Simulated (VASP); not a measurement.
Write the native input for VASP 6.6.1 that does the following.

- Task: single point
- Functional: PBE
- Potentials or basis: VASP PAW PBE potentials, release 64 (Ti_sv, O)
- Cutoff: 520 eV
- k mesh: 18 × 18 × 10
- Occupations: gaussian, width 0.1 eV
- Spin: no spin polarisation
- Dipole correction: no
- Further INCAR settings: ALGO = Fast; EDIFF = 1e-07; NBANDS = 22

The structure of Ti2O lies in POSCAR:

```
Ti2O
1.0
    2.9790013143      0.0000000000      0.0000000000
   -1.4895006572      2.5798908161      0.0000000000
    0.0000000000      0.0000000000      4.8050217432
Ti O
2 1
Direct
    0.6666666667      0.3333333333      0.2661597168
    0.3333333333      0.6666666667      0.7338402832
    0.0000000000      0.0000000000      0.0000000000
```

The input as run:

INCAR

```
ALGO = Fast ; EDIFF = 1E-7
ENCUT = 520 ; GGA = PE
ISIF = 2 ; ISMEAR = 0
LASPH = True ; LCHARG = False
LREAL = False ; LWAVE = False
NBANDS = 22 ; NELM = 100
PREC = Accurate ; SIGMA = 0.1
```

KPOINTS

```
k-points
0
Gamma
  18 18 10
```

Potentials or basis: VASP PAW PBE potentials, release 64 (Ti_sv, O).

Run with:

```bash
$ cat potpaw_PBE.64/Ti_sv/POTCAR potpaw_PBE.64/O/POTCAR > POTCAR
$ mpirun -np 1 vasp_std > vasp.out
```

It gave:

| Property | Result |
| --- | --- |
| Pressure | 0.3 GPa |
| Largest force | 0.043 eV/Å |
| Band gap on the k mesh | none (metal or under the smearing width) |

Caveat: semilocal functionals often make such compounds metallic where correlation or magnetic order opens a gap, which also shifts bond lengths.

Wall time 6.7 min on 1 thread of Intel(R) Xeon(R) 6975P-C (Granite Rapids), with other jobs on the host, peak memory 0.34 GiB.
